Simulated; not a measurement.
GaNi: one input, then a changed one

The geometry is COD entry 1523760, unchecked; take it as a test cell. The listed cell was then made from it by scaling, straining or moving an atom.

First run: DFT, PBE, PAW with the program's default frozen-core files, scalar-relativistic.

Command: `dft run input.yaml --threads 1 --pin off --max-ram 3072MiB --backend cpu --events-out ev --progress --plain --runs-dir out` The run took about 6.9 s on 1 thread of a shared machine.

```yaml
crystal:
  lattice:
    - [2.8666302889, 0.0, 0.0]
    - [0.0, 2.8666302889, 0.0]
    - [0.0, 0.0, 2.8666302889]
  atoms:
    - { symbol: Ga, position: [0.0, 0.0, 0.0] }
    - { symbol: Ni, position: [0.5, 0.5, 0.5], spin: 1.5 }
magnetization:
  spin_polarized: true
kpoints:
  mp_grid: { grid: [14, 14, 14] }
scf:
  occupations: { method: fermi_dirac, width: 0.08 }
hamiltonian:
  xc: pbe
  pseudopotentials: { kind: paw }
output:
  forces: true
  stress: true
  eigenvalues: true
  efg: { contact_densities: true }
```

Result: converged; pressure 9.34 GPa; moment 0.00 μB; 12 SCF iterations.

A second run of a changed input logged this at its end:

```
Error: YAML parse error: error: line 15 column 3: unknown field `conv_thr`, expected one of max_iter, algorithm, n_extra_bands, self_checks, convergence, lower_state_search, omitted_lower_state_checks, lower_solution_reach, mixing, occupations, eigensolver, initial_density, exx
  --> <input>:15:3
   |
13 | scf:
14 |   occupations: { method: fermi_dirac, width: 0.08 }
15 |   conv_thr: 400
   |   ^ unknown field `conv_thr`, expected one of max_iter, algorithm, n_extra_bands, self_checks, convergence, lower_state_search, omitted_lower_state_checks, lower_solution_reach, mixing, occupations, eigensolver, initial_density, exx
16 |   max_iter: 60
17 | hamiltonian:
   |
```

Problem. What was wrong with the input?

Solution. A keyword of another program, by this change (others could give a like log):
```diff
@@ -13,4 +13,6 @@
 scf:
   occupations: { method: fermi_dirac, width: 0.08 }
+  conv_thr: 400
+  max_iter: 60
 hamiltonian:
   xc: pbe
```
